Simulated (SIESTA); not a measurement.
TiAu:

```
Au Ti
1.0
     3.25400    0.00000    0.00000
     0.00000    3.25400    0.00000
     0.00000    0.00000    3.25400
Au Ti
1 1
Direct
  0.00000 0.00000 0.00000
  0.50000 0.50000 0.50000
```

Measurements of this composition are mostly on another form, of space group No. 51.

```yaml
Program: SIESTA 5.4.2
Task: single point
Functional: PBEsol
Potentials_or_basis: PseudoDojo 0.4 standard (PBEsol files)
Basis: DZP (energy shift 0.003 Ry; two zetas on semicore shells)
Grid_cutoff: 800 Ry
Energy_shift: 0.003 Ry
k_mesh: 8 × 8 × 8
Occupations: fermi-dirac, width 0.05 eV
Spin: no spin polarisation
```

On this cell: pressure -4.6 GPa; largest force zero by symmetry; band gap on the k mesh none (metal or under the smearing width).

The same run follows on a disturbed copy (atoms moved at random, drawn with an rms of 0.05 Å):

```xyz
2
Lattice="3.2540 0.0000 0.0000 0.0000 3.2540 0.0000 0.0000 0.0000 3.2540" Properties=species:S:1:pos:R:3 pbc="T T T"
Au    0.0138   -0.0448    0.0241
Ti    1.6522    1.6364    1.6327
```

Task: What does the disturbed cell give?

Result: The energy (extrapolated to zero smearing) moves by +2.4 meV/atom; pressure -4.4 GPa; largest force 0.161 eV/Å; band gap on the k mesh none (metal or under the smearing width).

Forces on the atoms (eV/Å):
```
Au   0.030  0.151 -0.047
Ti  -0.030 -0.150  0.047
```

Stress tensor (GPa, compression positive):
```
-4.38  0.04  0.01
 0.04 -4.46 -0.05
 0.01 -0.05 -4.44
```

Caveats: short orbitals over semicore shells can move pressures by several GPa; the basis of atomic orbitals isn't converged, which shifts pressures, moduli and gaps.

Time and hardware: of two timed runs behind this (PBEsol single point; inputs of 2 atoms), the shorter took 59 s of wall time and the longer 62 s, on one thread of Arm Neoverse V2. Launch command of the longer: `siesta < TiAu.fdf > TiAu.out 2>&1`. The hosts were shared with other jobs.
